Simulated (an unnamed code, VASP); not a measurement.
# One calculation of Ag, two programs

Contents of INCAR:

```
SYSTEM = Ag
PREC = Accurate
ENCUT = 600
EDIFF = 1E-6
ISMEAR = 0
SIGMA = 0.1
LREAL = .FALSE.
LASPH = .TRUE.
NELM = 60
ALGO = Fast
ISIF = 3
LWAVE = .FALSE.
LCHARG = .FALSE.
GGA = PE
IBRION = 2
NSW = 80
EDIFFG = -0.05
```

File KPOINTS:

```
regular mesh
0
G
  6 6 4
  0 0 0
```

POSCAR

```
Ag
1.0
    3.0291125208      0.0000000000      0.0000000000
   -1.5145562604      2.6232883940      0.0000000000
    0.0000000000      0.0000000000      5.8552128967
Ag
2
Direct
    0.3333333333      0.6666666667      0.2500000000
    0.6666666667      0.3333333333      0.7500000000
```

Input for the unnamed code:

```yaml
crystal:
  lattice:
    - [3.0291125208, 0.0, 0.0]
    - [-1.5145562604, 2.623288394, 0.0]
    - [0.0, 0.0, 5.8552128967]
  atoms:
    - { symbol: Ag, position: [0.3333333333, 0.6666666667, 0.25] }
    - { symbol: Ag, position: [0.6666666667, 0.3333333333, 0.75] }
basis:
  ecutwfc: 420
kpoints:
  mp_grid: { grid: [6, 6, 4] }
hamiltonian:
  xc: pbe
scf:
  occupations: { method: gaussian, width: 0.1 }
output:
  forces: true
  stress: true
  eigenvalues: true
relax:
  adjacent_minimum: "off"
  f_tol: 0.05
  max_steps: 60
  cell: { stress_tol: 0.5 }
```

Alike in both runs: task relaxation of cell and atoms; functional PBE; k mesh 6 × 6 × 4; occupations gaussian, width 0.1 eV; no spin polarisation.

|  | VASP | unnamed code |
| --- | --- | --- |
| version | VASP 6.6.1 | unnamed code |
| potentials or method | VASP PAW PBE potentials, release 64 (Ag) | scalar-relativistic, plane waves, PAW |
| plane-wave cutoff (eV) | 600 | 420 |
| valence electrons in the cell | 22 | 38 |

```csv
,VASP,unnamed code,unnamed code less VASP
"gap on the k mesh at the Fermi level, each at its own relaxed structure (eV)",none,none,-
relaxed volume (Å³/atom),18.05,18.11,+0.060
relaxed cell length with the largest relative difference (Å),2.972,2.978,+0.0059
energy change over the relaxation (meV/atom),-301,-301,-0.1
```

A gap of «none» marks a metal or a gap that the smearing closes. The two sets of potentials don't hold the same shells in valence.

Caveats: the k mesh is coarse (spacing up to 0.40 Å⁻¹), so the values aren't converged; the volume moved by over 15 % (VASP).

Cost of the runs:

- unnamed code: 8.4 s of wall time on 1 thread of an AMD EPYC 7R43 (Zen 3), started by `dft run input.yaml --threads 1 --pin off --max-ram 2560MiB --backend cpu --events-out ev --progress --plain --runs-dir out`.

Each run was timed once on a host shared with other jobs, which can slow it. The unnamed code's time covers its whole relaxation, of 7 steps. The unnamed code was a development build.
